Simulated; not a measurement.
# Structures of HgTe2: which is lowest?

Plane-wave DFT with scalar-relativistic PAW potentials, cutoff 420 eV, Γ-centred meshes chosen by cell and gap, Gaussian smearing with energies taken to zero width. Every cell was relaxed (cell and atoms) in a run of its own, within the symmetry of its start. Functional: PBEsol.

Relaxed structures (starts from databases or built by putting these elements on another compound's sites):
A. C2/m, 3 atoms in the computed cell, a = 6.380 Å, b = 5.818 Å, c = 6.061 Å, β = 119.8°; sites (symmetry × multiplicity) Hg 2/m × 2, Te m × 4; start: built
B. P-3m1, 3 atoms in the computed cell, a = 4.309 Å, c = 5.226 Å; sites (symmetry × multiplicity) Te 3m. × 2, Hg -3m. × 1; start: built

Q: Rank them by energy. Could pressure change the order?

A:
```csv
structure,group,E − E(lowest) (meV/atom),V (Å³/atom),gap on mesh (eV)
B,P-3m1,0.0,28.01,0.00
A,C2/m,53,32.53,0.00
```

B is lowest, 53 meV/atom under A. The lowest is also the densest of these, so pressure wouldn't bring one of the others in at first order. Other structures may lie lower than all of these, and vibrations aren't counted.

Spin-orbit coupling is left out, which matters for the bands of heavy elements.

Cost: of two timed runs behind this (PBEsol cell relaxation; inputs of 3 atoms), the shorter took 2.7 min of wall time and the longer 3.2 min, on 1 to 2 threads of Arm Neoverse V1 or Arm Neoverse V2. The hosts were shared, so the times are rough. The program was a development build.
